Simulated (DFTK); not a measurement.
**Tl under changes of volume**

One of the cells (28.575 Å³/atom); the others are scaled copies at fixed shape and fractional positions:

```xyz
2
Lattice="3.4560 0.0000 0.0000 -1.7280 2.9930 0.0000 0.0000 0.0000 5.5250" Properties=species:S:1:pos:R:3 pbc="T T T"
Tl    1.7280    0.9977    4.1438
Tl    0.0000    1.9953    1.3813
```

```yaml
Program: DFTK 0.8.2
Functional: PBE
Potentials_or_basis: dojo.nc.sr.pbe.v0_4_1.standard.upf (PBE)
Cutoff: 1007 eV
k_mesh: 9 × 9 × 5
Occupations: fermi-dirac, width 0.05 eV
Spin: no spin polarisation
```

| volume (Å³/atom) | energy over the lowest point (meV/atom) | pressure (GPa) |
| --- | --- | --- |
| 26.860 | 75.31 | 6.5 |
| 27.432 | 54.23 | 5.3 |
| 28.003 | 37.10 | 4.3 |
| 28.575 | 23.47 | 3.4 |
| 29.146 | ? | ? |
| 29.718 | 5.25 | 1.8 |
| 30.289 | 0.00 | 1.2 |

Problem. What does the run at 29.146 Å³/atom give?

Solution. Energy over the lowest point 12.97 meV/atom; pressure 2.5 GPa.

Worked out: A Birch-Murnaghan fit of order 3 (a polynomial in V^(-2/3)) to the other rows has no minimum within the range. It gives 12.98 meV/atom at 29.146 Å³/atom, against the run's 12.97, and -dE/dV = 2.5 GPa, against 2.5.

Energies are extrapolated to zero smearing.

Caveats: the minimum lies near or beyond the end of the volumes run.

Time and hardware: 7 timed runs behind this (PBE single point; inputs of 2 atoms) took 57 to 72 s of wall time each (median 61 s), on one thread of Intel Xeon 6975P-C (Granite Rapids). Launch command: `julia --threads=1 run.jl`. The hosts were shared with other jobs, which can slow a run.
